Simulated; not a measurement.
**Calculated with an electronic-structure code: MnPtF₆, settings compared**

Input:

```yaml
crystal:
  lattice:
    - [2.52851065, 1.45983985, 4.71259742]
    - [-2.52851065, 1.45983985, 4.71259742]
    - [0.0, -2.91966976, 4.71259742]
  atoms:
    - { symbol: F, position: [0.239, 0.649, 0.872] }
    - { symbol: F, position: [0.872, 0.239, 0.649] }
    - { symbol: F, position: [0.649, 0.872, 0.239] }
    - { symbol: F, position: [0.761, 0.351, 0.128] }
    - { symbol: F, position: [0.128, 0.761, 0.351] }
    - { symbol: F, position: [0.351, 0.128, 0.761] }
    - { symbol: Pt, position: [0.0, 0.0, 0.0] }
    - { symbol: Mn, position: [0.5, 0.5, 0.5], spin: 4.2 }
kpoints:
  mp_grid: { grid: [4, 4, 4], shift: [0, 0, 0] }
magnetization:
  spin_polarized: true
scf:
  occupations: { method: fermi_dirac }
hamiltonian:
  pseudopotentials: { kind: paw }
  xc: r2scan
  hubbard:
    projectors: all-electron-ortho-atomic
    sites: [{ species: Mn, l: d, u_eff: 4.77 }]
basis:
  ecutwfc: 500
output:
  forces: true
  stress: true
  eigenvalues: true
```

Run with:

```bash
dft run input.yaml --threads 1 --pin off --max-ram 2560MiB --backend cpu --events-out ev --progress --plain --runs-dir out
```

Origin of the cell: a database entry, scaled a little.

The smearing width isn't typed, so it takes its default of 0.1 eV.

Output of this run (shortened):

```
Warning: crystal.lattice misses the space group found at crystal.symmetry.tolerance 1.0e-5 in a digit that the deck types, which is why this is a warning: making the lattice exact moves one o […]
F: projections on atomic orbitals take those of the free atom [He] 2s2 2p5, of charge +0.00 (hamiltonian.pseudopotentials.projection_atoms); the dataset's partial waves leave at most 1.6e-8 o […]
Pt: projections on atomic orbitals take those of the free atom [Kr 4d10 4f14] 5s2 5p6 5d9 6s1, of charge +0.00 (hamiltonian.pseudopotentials.projection_atoms); the dataset's partial waves lea […]
Mn: projections on atomic orbitals take those of the free atom [Ne] 3s2 3p6 3d5 4s2, of charge +0.00 (hamiltonian.pseudopotentials.projection_atoms); the dataset's partial waves leave at most […]
Pseudopotentials: kind: paw
Pseudopotential: F, paw, valence charge 7, recommended cutoff 500 eV (meta_gga), F.paw
Pseudopotential: Pt, paw, valence charge 18, recommended cutoff 500 eV (meta_gga), Pt.paw
Pseudopotential: Mn, paw, valence charge 15, recommended cutoff 500 eV (meta_gga), Mn.paw
Functional definition: r2SCAN
  exchange = r2scan_x(k0 = k0, k1 = k1, a1 = a1)
  correlation = r2scan_c
[… 17 lines left out …]
Initial density: superposition of atomic densities (chi_scale 0.1, normalization cell, long waves kept (reshape's long-wave potential 0.06 eV rms))
Starting moments: Σ|m| = 4.2 μB on 1 of 8 sites
Functional: x = r2scan, c = r2scan; τ floored in thin density (d = 2e-4 eV/Å³)
SCF iter   1: F=—  HF=-21314.352292 eV  Δρ=3.86e-1  dr2=3.35e2  dr2_τ=1.31e0  dr2_m=1.84e1  M=0.479 μB ∫|m|=0.579 μB  defer=9
SCF iter   2: F=—  HF=-21294.900413 eV  Δρ=1.04e-1  dr2=1.33e1  dr2_τ=1.45e0  dr2_m=2.12e0  M=4.828 μB ∫|m|=4.839 μB  defer=90  κ⁻¹=1.0e0(r=1)
SCF iter   3: F=—  HF=-21293.570690 eV  Δρ=4.84e-2  dr2=1.95e0  dr2_τ=1.44e-1  dr2_m=2.80e-1  M=5.000 μB ∫|m|=5.017 μB  defer=85  κ⁻¹=5.8e-3(r=2)
SCF iter   4: F=—  HF=-21294.702533 eV  Δρ=2.45e-2  dr2=5.08e-1  dr2_τ=2.55e-2  dr2_m=3.22e-2  M=5.000 μB ∫|m|=5.021 μB  defer=84
SCF iter   5: F=—  HF=-21295.922299 eV  Δρ=1.48e-2  dr2=1.61e-1  dr2_τ=7.73e-3  dr2_m=6.59e-3  M=5.000 μB ∫|m|=5.020 μB  defer=85  κ⁻¹=1.0e0(r=1)
[… 4 lines left out …]
SCF iter  10: F=—  HF=-21297.612515 eV  Δρ=1.54e-4  dr2=2.92e-5  dr2_τ=7.65e-7  dr2_m=1.18e-6  M=5.000 μB ∫|m|=5.019 μB  defer=80  κ⁻¹=8.4e-5(r=6)
SCF iter  11: F=—  HF=-21297.612597 eV  Δρ=6.59e-5  dr2=4.41e-6  dr2_τ=1.75e-7  dr2_m=2.47e-7  M=5.000 μB ∫|m|=5.019 μB  defer=80  κ⁻¹=2.5e-5(r=7)
SCF iter  12: F=—  HF=-21297.612617 eV  Δρ=1.84e-5  dr2=3.30e-7  dr2_τ=2.52e-8  dr2_m=3.61e-9  M=5.000 μB ∫|m|=5.019 μB  defer=80  κ⁻¹=5.3e-7(r=8)
SCF iter  13: F=—  HF=-21297.612624 eV  Δρ=7.35e-6  dr2=4.51e-8  dr2_τ=4.72e-9  dr2_m=3.20e-9  M=5.000 μB ∫|m|=5.019 μB  κ⁻¹=5.3e-7(r=8)
SCF iter  14: F=-21297.612624 eV  HF=-21297.612624 eV  Δρ=2.43e-6  dr2=8.49e-9  dr2_τ=6.28e-10  dr2_m=1.11e-9  M=5.000 μB ∫|m|=5.019 μB
SCF 1 converged in 14 iterations: F = -21297.612624 eV  dr2 = 8.49e-9
this state was not tested for a lower state beside it, because the mixer in use, unlike msr1, does not test its closes by its own steps (another_mixer; see scf.mixing.algorithm and scf.lower_state_search)
SCF converged after 14 iterations
Magnetization: 5.0000 μB (40.0000 up, 35.0000 down)
Absolute magnetization: 5.0205 μB (∫|ρ↑−ρ↓|, with the PAW one-centre terms)
Spin contamination: 0.0064 ħ² per cell (⟨S²⟩ above its minimum at these occupations)
Per-site moments (μB) at R_I (Å): [(0.017505, 0.777093), (0.017505, 0.777093), (0.017505, 0.777093), (0.017505, 0.777093), (0.017505, 0.777093), (0.017505, 0.777093), (0.057601, 0.777093), (4.189230, 0.839067)]
Free energy (F): -21297.612624 eV
Harris-Foulkes:  -21297.612624 eV  (|F-HF|=5.86e-8)
Internal energy: -21297.612624 eV  (E = F + TS)
E sigma→0 (E₀):  -21297.612624 eV
Entropy (-TS):   -0.000000 eV (-0.000 meV/atom)
Fermi energy:    6.263300 eV
--- Per-component energies (eV) ---
  E_band       = -1104.734251
  E_kinetic    = 2183.370789
  E_local      = -9317.888883  (includes V_loc(G=0)·N_el)
  E_nonlocal   = 901.332945
  E_hartree    = 3642.923954
  E_xc         = -828.697432
  E_vxc        = -1184.496685  (∫ρ·V_xc dr)
  E_hubbard    = 0.562696  (on-site DFT+U / exact-exchange correction)
  E_vhub       = -11.118509  (the Hubbard potential's part of the band-sum identity)
  E_paw        = -12019.121911  (= ΣΔE_a)
  E_vpaw       = -1043.755472  (= ΣTr[D̂ρ^β])
  E_aug_tail   = 0.006184  (compensation charges beyond the density's cutoff)
  E_vtau       = 81.967807  (kinetic-family band-sum trace: ∫τ·v_τ [+ j·A + Jᵃ·Aᵃ] dr)
[… 10 lines left out …]
  atom   5  F      0.219582    -1.041981     0.541576
  atom   6  F      0.792592     0.711154     0.541575
  atom   7  Pt     0.000000     0.000000    -0.000000
  atom   8  Mn     0.000000     0.000000    -0.000000
  max |Σ_I F_I| component: 2.22e-16 eV/Å
--- Stress (GPa, compression-positive) ---
       14.268345      -0.000005       0.000000
        0.000005      14.268345      -0.000000
       -0.000000      -0.000000      14.162312
  P = ⅓ Tr σ = 14.2330 GPa (142.330 kbar)
Occupation matrices written to <dir>
```

The same input was run again with these changes:

1. `hamiltonian.xc` r2scan → pbesol; `scf.mixing.algorithm` default → msr1; `scf.mixing.beta` default → 0.9
2. `hamiltonian.dispersion` default → d4; `hamiltonian.hubbard` { projectors: all-electron-ortho-atomic, sites: [{ species: Mn, l: d, u_eff: 4.77 }] } → { sites: [{ species: Pt, l: d, u_eff: 3.0 }], double_counting: fll }
3. `scf.n_extra_bands` default → 1; `basis.ecutwfc` 500 → "450 eV"
4. `scf.mixing` default → { algorithm: anderson, beta: 0.001, ndim: 1 }; `scf.max_iter` default → 60

```
 run                end  SCF iterations  P (GPa)  max force component (eV/Å)  moment (μB)  ΔE(σ→0) (meV/atom)
base          converged              14    14.23                       1.042         5.00                   0
   1        cut by time              85        –                           –            –                   –
   2          converged              15    12.52                       1.411         5.00                   –
   3      input refused               0        –                           –            –                   –
   4  SCF not converged              60        –                           –            –                   –
```

Energies are compared only where functional, datasets, charge and starting cell are the same.

Caveats of the base run: no spin-orbit coupling, though heavy elements are present; one start, so the magnetic state may not be the lowest.

Time of the base run: 34 s of wall time on 1 CPU thread(s) of a shared host, from the program's own first density.
